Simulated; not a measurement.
RbCl: where the heat goes in a short trajectory

All numbers below come from DFT PBEsol, scalar-relativistic, plane waves, PAW. The runs took a 420 eV cutoff, a Γ-centred 1×1×1 mesh and Fermi–Dirac smearing (0.1 eV). The mesh is coarse. No spin polarisation.

16 atoms start on the lattice sites below (V = 507.3 Å³, 1.04 times the source cell's; static pressure -0.35 GPa, largest force component 0.00 eV/Å) with velocities drawn for 1200 K; Langevin thermostat aiming at the same temperature, at which the real crystal may have melted, fixed cell, 131 steps of 3 fs.

```
CELL_PARAMETERS angstrom
0.00000 0.00000 7.97553
7.97553 0.00000 0.00000
0.00000 7.97553 0.00000
ATOMIC_POSITIONS crystal
Rb 0.00000 0.00000 0.00000
Rb 0.50000 0.00000 0.00000
Rb 0.00000 0.00000 0.50000
Rb 0.50000 0.00000 0.50000
Rb 0.00000 0.50000 0.00000
Rb 0.50000 0.50000 0.00000
Rb 0.00000 0.50000 0.50000
Rb 0.50000 0.50000 0.50000
Cl 0.25000 0.25000 0.25000
Cl 0.75000 0.25000 0.25000
Cl 0.25000 0.25000 0.75000
Cl 0.75000 0.25000 0.75000
Cl 0.25000 0.75000 0.25000
Cl 0.75000 0.75000 0.25000
Cl 0.25000 0.75000 0.75000
Cl 0.75000 0.75000 0.75000
```

```csv
t (fs),T (K),kinetic energy (meV/atom),potential energy over the first frame (meV/atom),P with the kinetic part (GPa)
0.0,1125,145.4,0.0,0.14
27.0,839,108.4,14.7,0.35
54.0,816,105.4,46.2,1.02
81.0,1123,145.2,63.9,1.85
108.0,908,117.4,81.1,2.35
135.0,760,98.2,102.7,2.76
162.0,795,102.8,95.2,2.81
189.0,1131,146.2,69.2,2.79
216.0,1120,144.8,79.1,3.08
243.0,996,128.8,100.8,3.28
270.0,932,120.5,131.0,3.62
297.0,980,126.6,142.3,3.83
324.0,1152,148.9,124.5,3.65
351.0,1462,189.0,104.7,3.40
378.0,1394,180.2,128.7,3.50
```

T counts 3N degrees of freedom. Means over every step of the second half, not only the rows shown: T = 1144 K, kinetic energy 147.9 meV/atom, potential energy 114.5 meV/atom, P = 3.45 GPa.

Does the potential energy follow equipartition for harmonic vibrations?

In a harmonic crystal each vibration holds as much potential as kinetic energy on average; T is counted on all 3N degrees of freedom here, and the thermostat also drives the centre of mass, which has no potential energy, so the share is (N − 1)/N of the kinetic energy, 138.7 meV/atom. The run has 114.5, a ratio of 0.83. That is near one, as for a crystal vibrating about its sites. So short a run gives a rough mean.

Split the rise of pressure into the kinetic part and the rest. Can a thermal Grüneisen parameter be estimated?

The program counts the kinetic part as N k_B T/V = 0.50 GPa. The pressure lies 3.79 GPa over the static one in all, so the forces add 3.30 GPa. For a harmonic mode with ω ∝ V^(−γ) and an amplitude that scales with the cell, the forces add (2γ − 2/3)U/V, which needs no equipartition; when U equals the kinetic energy K, this and the kinetic part 2K/(3V) sum to the Mie–Grüneisen γE_th/V. With U = N × 114.5 meV, γ = 1/3 + V ΔP_forces/(2U) = 3.18, for harmonic vibrations a mean over the modes weighted by their potential energy, for uniform scaling of the cell (in a layered or otherwise anisotropic crystal this differs from γ under hydrostatic pressure). Most solids fall between 1 and 3, and tetrahedral, framework and layered ones often lower; anharmonic motion and pressure swings in a cell of 16 atoms make this value uncertain by tenths or more.

Wall time of the runs with 16 atoms in the input: PBEsol single point, 0.78 s; PBEsol dynamics run, 64 s. They ran on 4 threads (processor not recorded). Launch command: `dft run input.yaml --threads 4 --pin off --max-ram 5120MiB --backend cpu --events-out ev --progress --plain --runs-dir out`. The times give a sense of scale, and aren't a controlled comparison. The program was a development build.
